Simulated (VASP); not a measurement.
A run of VASP 6.6.1 is set up as follows.

The input INCAR:

```
  ALGO = Fast
  EDIFF = 1E-6
  ENCUT = 520
  GGA = PE
  ISIF = 2
  ISMEAR = -1
  LASPH = T
  LCHARG = F
  LREAL = F
  LWAVE = F
  NBANDS = 14
  NELM = 100
  PREC = Accurate
  SIGMA = 0.1
```

The input KPOINTS:

```
k-points
0
Gamma
  6 6 6
```

Contents of POSCAR:

```
HfB
1.0
    0.0000000000      2.3100000000      2.3100000000
    2.3100000000      0.0000000000      2.3100000000
    2.3100000000      2.3100000000      0.0000000000
Hf B
1 1
Direct
    0.5000000000      0.5000000000      0.5000000000
    0.0000000000      0.0000000000      0.0000000000
```

Potentials or basis: VASP PAW PBE potentials, release 64 (Hf_pv, B).

Command:

```console
$ cat potpaw_PBE.64/Hf_pv/POTCAR potpaw_PBE.64/B/POTCAR > POTCAR
$ mpirun -np 1 vasp_std > vasp.out
```

Q: What does it give for the band gap on the k mesh?

A: None (metal or under the smearing width).

Q: Predict the pressure.

A: 30.9 GPa.

Caveat: the k mesh is coarse (spacing up to 0.39 Å⁻¹), so the values aren't converged; the pressure on the cell as given is tens of GPa. Spin-orbit coupling is left out, which matters for the levels of Hf.

Time and hardware: the PBE single point behind this (2 atoms in its input) took 4 s (wall time) on one MPI rank of Intel Xeon Platinum 8488C (Sapphire Rapids). The host was shared with other jobs, which can slow a run.
